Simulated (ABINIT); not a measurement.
# Cr (Im-3m) in ABINIT: single point with PBEsol

Aim: the single point of Cr with PBEsol.

All numbers are computed with ABINIT 10.8.3 (patched build); they aren't measurements. Logs are shortened: lines on timing, memory, paths and dates and some standing lists are left out, and cuts for length are marked. The log counts tension as positive stress, the text compression.

## Step 1: Starting point

Symmetry: Im-3m, No. 229, cubic system. The conventional cell has a = 2.969 Å, b = 2.969 Å, c = 2.969 Å, α = 90.00°, β = 90.00°, γ = 90.00°. Around Cr (site symmetry m-3m) lie 8 Cr at 2.57 Å.

## Step 2: Single point, PBEsol, collinear spin, ferromagnetic start

Input file run.abi:

```
# Pseudopotentials
pp_dirpath "./"
pseudos "Cr.upf"

# Structure
acell 3*1.0 Angstrom
rprim
    -1.4844496776     1.4844496776     1.4844496776
     1.4844496776    -1.4844496776     1.4844496776
     1.4844496776     1.4844496776    -1.4844496776
ntypat 1
znucl 24
natom 1
typat 1
xred
     0.0000000000     0.0000000000     0.0000000000

# Plane-wave basis
ecut 47.0

# k points
kptopt 1
ngkpt 12 12 12
nshiftk 1
shiftk 0.0 0.0 0.0

# Exchange and correlation
ixc -116133

# Bands and occupations
nband 12
occopt 3
tsmear 0.05 eV

# Spin
nsppol 2
spinat
     0.0000000000     0.0000000000     5.0000000000

# SCF cycle
nstep 100
tolvrs 1.0e-10

# Output
iomode 3
prtwf 0
prtden 0
prteig 0
prtebands 0
enunit 2
```

Potentials or basis: PseudoDojo NC SR PBEsol v0.4.1 standard.

Command:

```sh
abinit run.abi > log 2>&1
```

run.abo:

```text
.Version 10.8.3 of ABINIT
 Symmetries : space group Im -3 m (#229); Bravais cI (body-center cubic)
================================================================================
 Values of the parameters that define the memory need of the present run
     intxc =       0    ionmov =       0      iscf =       7    lmnmax =       6
     lnmax =       6     mgfft =      30  mpssoang =       3    mqgrid =    3001
     natom =       1  nloc_mem =       1    nspden =       2   nspinor =       1
    nsppol =       2      nsym =      48    n1xccc =    2501    ntypat =       1
    occopt =       3   xclevel =       2
       mpw =        1400          nfft =       27000          nkpt =          72
================================================================================
================================================================================

--------------------------------------------------------------------------------
------------- Echo of variables that govern the present computation ------------
--------------------------------------------------------------------------------
 -outvars: echo values of preprocessed input variables --------
            acell      1.8897261259E+00  1.8897261259E+00  1.8897261259E+00 Bohr
              amu      5.19961000E+01
             ecut      4.70000000E+01 Hartree
           enunit           2
                       outvar_i_n : Printing only first  50 k-points.
              ixc     -116133
                       outvar_i_n : Printing only first  50 k-points.
         kptrlatt       12    0    0      0   12    0      0    0   12
          kptrlen      5.83050565E+01
            natom           1
            nband          12
            ngfft          30      30      30
             nkpt          72
           nspden           2
           nsppol           2
            nstep         100
             nsym          48
           ntypat           1
                       prtocc : prtvol=0, do not print more k-points.
                       1.000000  1.000000  1.000000  1.000000  1.000000  1.000000
                       1.000000  0.000000  0.000000  0.000000  0.000000  0.000000
                       1.000000  1.000000  1.000000  1.000000  1.000000  1.000000
                       1.000000  0.000000  0.000000  0.000000  0.000000  0.000000
                       1.000000  1.000000  1.000000  1.000000  1.000000  1.000000
                       1.000000  0.000000  0.000000  0.000000  0.000000  0.000000
[... 92 lines left out ...]
                       1.000000  1.000000  1.000000  1.000000  1.000000  1.000000
                       1.000000  0.000000  0.000000  0.000000  0.000000  0.000000
                       prtocc : prtvol=0, do not print more k-points.
           occopt           3
           prtden           0
        prtebands           0
           prteig           0
            prtwf           0
            rprim     -1.4844496776E+00  1.4844496776E+00  1.4844496776E+00
                       1.4844496776E+00 -1.4844496776E+00  1.4844496776E+00
                       1.4844496776E+00  1.4844496776E+00 -1.4844496776E+00
          spgroup         229
           spinat      0.0000000000E+00  0.0000000000E+00  5.0000000000E+00
           tolvrs      1.00000000E-10
           tsmear      1.83746611E-03 Hartree
            typat      1
                       outvars : Printing only first  50 k-points.
[... 113 lines left out ...]

 cartesian forces (hartree/bohr) at end:
    1     -0.00000000000000    -0.00000000000000    -0.00000000000000
 frms,max,avg= 0.0000000E+00 0.0000000E+00   0.000E+00  0.000E+00  0.000E+00 h/b

 cartesian forces (eV/Angstrom) at end:
    1     -0.00000000000000    -0.00000000000000    -0.00000000000000
 frms,max,avg= 0.0000000E+00 0.0000000E+00   0.000E+00  0.000E+00  0.000E+00 e/A
 length scales=  1.889726125908  1.889726125908  1.889726125908 bohr
              =  1.000000000000  1.000000000000  1.000000000000 angstroms
 Fermi (or HOMO) energy (hartree) =   0.42177   Average Vxc (hartree)=  -0.48986
 Magnetization (Bohr magneton)=  6.45376348E-08
 Total spin up =  6.99999997E+00   Total spin down =  7.00000003E+00
 Eigenvalues (hartree) for nkpt=  72  k points, SPIN UP:
 kpt#   1, nband= 12, wtk=  0.00058, kpt=  0.0000  0.0000  0.0000 (reduced coord)
  -2.21051   -1.14723   -1.14723   -1.14723    0.14808    0.39623    0.39623    0.39623
   0.45956    0.45956    1.20655    1.20655
      occupation numbers for kpt#   1
   1.00000    1.00000    1.00000    1.00000    1.00000    1.00000    1.00000    1.00000
   0.00000    0.00000    0.00000    0.00000
 prteigrs : prtvol=0 or 1, do not print more k-points.

 Eigenvalues (hartree) for nkpt=  72  k points, SPIN DOWN:
 kpt#   1, nband= 12, wtk=  0.00058, kpt=  0.0000  0.0000  0.0000 (reduced coord)
  -2.21051   -1.14723   -1.14723   -1.14723    0.14808    0.39623    0.39623    0.39623
   0.45956    0.45956    1.20655    1.20655
      occupation numbers for kpt#   1
   1.00000    1.00000    1.00000    1.00000    1.00000    1.00000    1.00000    1.00000
   0.00000    0.00000    0.00000    0.00000
 prteigrs : prtvol=0 or 1, do not print more k-points.

 Fermi (or HOMO) energy (eV) =  11.47685   Average Vxc (eV)= -13.32978
 Eigenvalues (   eV  ) for nkpt=  72  k points, SPIN UP:
 kpt#   1, nband= 12, wtk=  0.00058, kpt=  0.0000  0.0000  0.0000 (reduced coord)
 -60.15105  -31.21759  -31.21759  -31.21759    4.02939   10.78202   10.78202   10.78202
  12.50514   12.50514   32.83180   32.83180
 prteigrs : prtvol=0 or 1, do not print more k-points.

 Eigenvalues (   eV  ) for nkpt=  72  k points, SPIN DOWN:
 kpt#   1, nband= 12, wtk=  0.00058, kpt=  0.0000  0.0000  0.0000 (reduced coord)
 -60.15105  -31.21759  -31.21759  -31.21759    4.02939   10.78202   10.78202   10.78202
  12.50514   12.50514   32.83180   32.83180
 prteigrs : prtvol=0 or 1, do not print more k-points.

--- !EnergyTerms
iteration_state     : {dtset: 1, }
comment             : Components of total free energy in Hartree
kinetic             :  3.81573401700311E+01
hartree             :  1.90380225283251E+01
xc                  : -1.29964090720160E+01
Ewald energy        : -6.35684538755965E+01
psp_core            :  2.73550254527774E+00
local_psp           : -6.58496150757612E+01
non_local_psp       : -6.41070758012883E+00
internal            : -8.88943203598686E+01
'-kT*entropy'       : -2.42711443022814E-04
total_energy        : -8.88945630713116E+01
total_energy_eV     : -2.41894429090118E+03
band_energy         : -9.29895284701553E+00
...

 Cartesian components of stress tensor (hartree/bohr^3)
  sigma(1 1)=  1.09945214E-03  sigma(3 2)=  0.00000000E+00
  sigma(2 2)=  1.09945214E-03  sigma(3 1)=  0.00000000E+00
  sigma(3 3)=  1.09945214E-03  sigma(2 1)=  0.00000000E+00

-Cartesian components of stress tensor (GPa)         [Pressure= -3.2347E+01 GPa]
- sigma(1 1)=  3.23469987E+01  sigma(3 2)=  0.00000000E+00
- sigma(2 2)=  3.23469987E+01  sigma(3 1)=  0.00000000E+00
- sigma(3 3)=  3.23469987E+01  sigma(2 1)=  0.00000000E+00

== END DATASET(S) ==============================================================
================================================================================

 -outvars: echo values of variables after computation  --------
            acell      1.8897261259E+00  1.8897261259E+00  1.8897261259E+00 Bohr
           etotal     -8.8894563071E+01
            fcart     -0.0000000000E+00 -0.0000000000E+00 -0.0000000000E+00
            rprim     -1.4844496776E+00  1.4844496776E+00  1.4844496776E+00
                       1.4844496776E+00 -1.4844496776E+00  1.4844496776E+00
                       1.4844496776E+00  1.4844496776E+00 -1.4844496776E+00
           strten      1.0994521402E-03  1.0994521402E-03  1.0994521402E-03
                       0.0000000000E+00  0.0000000000E+00  0.0000000000E+00
 Calculation completed.
```

Wall time 71 s (1 thread of Arm Neoverse V1, shared host); peak memory 0.1 GiB.

What came out:

```yaml
Free_energy: -2418.9443 eV
Pressure: -32.3 GPa
Band_gap_on_the_k_mesh: none (metal or under the smearing width)
Net_moment: 0.00 μB per cell
Valence_electrons_inside_the_program's_atomic_spheres: Cr 11.73 (radii [1.0584] Å)
```

Levels at points of the mesh, in eV from the Fermi level:
Spin up:
| k point | band 3 | band 4 | band 5 | band 6 | band 7 | band 8 | band 9 | band 10 | band 11 | band 12 |
| --- | --- | --- | --- | --- | --- | --- | --- | --- | --- | --- |
| (0.00, 0.00, 0.00) | -42.69 | -42.69 | -7.45 | -0.69 | -0.69 | -0.69 | 1.03 | 1.03 | 21.35 | 21.35 |
| (0.50, 0.00, 0.00) | -42.90 | -42.70 | -3.86 | -2.02 | 0.82 | 1.02 | 1.30 | 2.52 | 8.57 | 16.16 |
| (0.50, 0.50, 0.50) | -43.13 | -43.13 | -3.62 | -3.62 | 2.18 | 2.18 | 2.18 | 9.48 | 9.48 | 9.48 |
Spin down:
```tsv
k point	band 3	band 4	band 5	band 6	band 7	band 8	band 9	band 10	band 11	band 12
(0.00, 0.00, 0.00)	-42.69	-42.69	-7.45	-0.69	-0.69	-0.69	1.03	1.03	21.35	21.35
(0.50, 0.00, 0.00)	-42.90	-42.70	-3.86	-2.02	0.82	1.02	1.30	2.52	8.57	16.16
(0.50, 0.50, 0.50)	-43.13	-43.13	-3.62	-3.62	2.18	2.18	2.18	9.48	9.48	9.48
```

Caveat: the starting moments collapsed, and a magnetic state may lie lower; the pressure on the cell as given is tens of GPa.

## Step 3: The reference run

An earlier run on the cell as given: functional PBEsol; potentials or basis PseudoDojo NC SR PBEsol v0.4.1 standard; cutoff 1279 eV; k mesh 12 × 12 × 12; occupations fermi-dirac, width 0.05 eV; collinear spin, ferromagnetic start; starting moments [3.0] μB.

- Pressure: -32.3 GPa
- Band gap on the k mesh: none (metal or under the smearing width)
- Net moment: 0.00 μB per cell
- Valence electrons inside the program's atomic spheres: Cr 11.73 (radii [1.0584] Å)
